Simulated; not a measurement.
## Mo: the effect of functional

Mo:

```
Mo
1.0
    -1.61487    1.61487    1.61487
     1.61487   -1.61487    1.61487
     1.61487    1.61487   -1.61487
Mo
1
Cartesian
  0.0000 0.0000 0.0000
```

The cell isn't the ideal one: volume scaled by 1.06.

Alike in all runs:

```yaml
Program: an electronic-structure code
Task: single point
Potentials_or_basis: all-electron LAPW, scalar-relativistic
Basis_error_allowed: 0.001 eV/atom
k_mesh: 12 × 12 × 12
Occupations: fermi-dirac, width 0.05 eV
Spin: no spin polarisation
```

```csv
functional,cutoff,pressure (GPa)
LDA,238 eV (chosen from the basis error),-26.0
PBEsol,239 eV (chosen from the basis error),?
r2SCAN,239 eV (chosen from the basis error),-17.6
```

Question: What does the run with functional PBEsol give?

Answer: Pressure -21.9 GPa.

Cost: 3 timed runs behind this needed 4.7 to 9.3 s of wall time each, on one thread of Arm Neoverse N1 or Arm Neoverse V2. The hosts were shared with other jobs. The program was a development build.
